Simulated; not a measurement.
A crystal relaxed with r2SCAN has space group Fm-3m (No. 225) and a = 10.485 Å.

```csv
atom,site,x,y,z
Rb,8c,0.2500,0.7500,0.7500
Pd,4a,0.0000,0.0000,0.0000
Xx,24e,0.2375,0.0000,0.0000
```

The r2SCAN gap is indirect, 0.71 eV (Γ to X), below the direct gap of 0.73 eV at X. HSE06 gives an indirect gap of 1.43 eV, from Γ to X; the least direct gap is 1.45 eV at X. Meshes: r2SCAN 4×4×4, HSE06 4×4×4. r2SCAN's ε∞ is 4.5 in all directions.

Problem. Which element is Xx?
A. F
B. Cl
C. Br
D. H

Solution. C. Xx is Br: Rb₂PdBr₆ (started from an entry of an open crystallographic database). Rb is surrounded by 12 Br at 3.71 Å; Pd is surrounded by 6 Br at 2.49 Å; Br is surrounded by 1 Pd at 2.49 Å and 4 Rb at 3.71 Å.

The values are computed, spin-unpolarised, and not measurements.

The runs are scalar-relativistic, without spin-orbit coupling.

For a response run the program warns that the ground state's bands aren't all converged, so ε∞ carries an extra error.

Timing: 7 timed runs behind this (inputs of 9 atoms) took 9.9 s to 2.3 min of wall time each (median 36 s), on 2 threads of AMD EPYC 7R13 (Zen 3), plus one NVIDIA H100 GPU for 3 of the runs. The hosts were shared with other jobs. The program was a development build.
